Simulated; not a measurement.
# LaN under changes of volume

One of the cells (18.666 Å³/atom); the others are scaled copies at fixed shape and fractional positions:

```xyz
4
Lattice="4.4585 0.0000 0.0000 0.0000 4.4585 0.0000 0.0000 0.0000 3.7561" Properties=species:S:1:pos:R:3 pbc="T T T"
La    0.0000    2.2292    2.7739
La    2.2292    0.0000    0.9822
N     0.0000    0.0000    0.0000
N     2.2292    2.2292    0.0000
```

The cell comes from a database or a generator and needn't be the stable form of this composition.

| Item | Value |
| --- | --- |
| Program | unnamed code |
| Functional | LDA |
| Potentials or basis | built-in PAW |
| Cutoff | 420 eV (not typed: the program's choice for these potentials) |
| k mesh | 5 × 5 × 6 |
| Occupations | fermi-dirac, width 0.05 eV |
| Spin | no spin polarisation |

```tsv
volume (Å³/atom)	energy over the lowest point (meV/atom)	pressure (GPa)	gap on the mesh (eV)	largest force (eV/Å)
17.546	0.00	0.3	1.59	0.518
17.919	2.44	-2.3	1.60	0.242
18.293	10.52	-4.6	1.60	0.014
18.666	?	?	?	?
19.039	41.39	-8.5	1.55	0.470
19.413	63.17	-10.2	1.47	0.674
19.786	88.70	-11.7	1.39	0.863
```

What does the run at 18.666 Å³/atom give?

Energy over the lowest point 23.68 meV/atom; pressure -6.7 GPa; gap on the mesh 1.60 eV; largest force 0.251 eV/Å.

Worked out: A Birch-Murnaghan fit of order 3 (a polynomial in V^(-2/3)) to the other rows has its minimum at 17.58 Å³/atom with B0 = V·E''(V) = 125 GPa and B' = 4.0 at fixed shape and positions, which overstates the stiffness. It gives 23.67 meV/atom at 18.666 Å³/atom, against the run's 23.68, and -dE/dV = -6.7 GPa, against -6.7. A parabola through the other rows of the gap, of slope -1.7 eV per unit of ln V there, gives 1.58 eV, against the run's 1.60.

Energies are extrapolated to zero smearing.

Caveats: odd divisions of the mesh miss points on the zone boundary, where band edges often lie, so the gap on the mesh can be too wide; spin-orbit coupling is left out, which moves the levels of the heavy elements; the PAW data sets come from PBE, with cores solved anew for the run's functional, which leaves a small shift of forces and pressure.

A mesh can miss the band edges.

Time and hardware: 7 timed runs behind this (LDA single point; inputs of 4 atoms) took 2.9 to 4.1 s of wall time each (median 3.4 s), on one thread of Intel Xeon at 2.3 GHz. Launch command: `dft run input.yaml --threads 1 --pin off --max-ram 3584MiB --backend cpu --events-out ev --progress --plain --runs-dir out`. The hosts were shared, and the program was a development build.
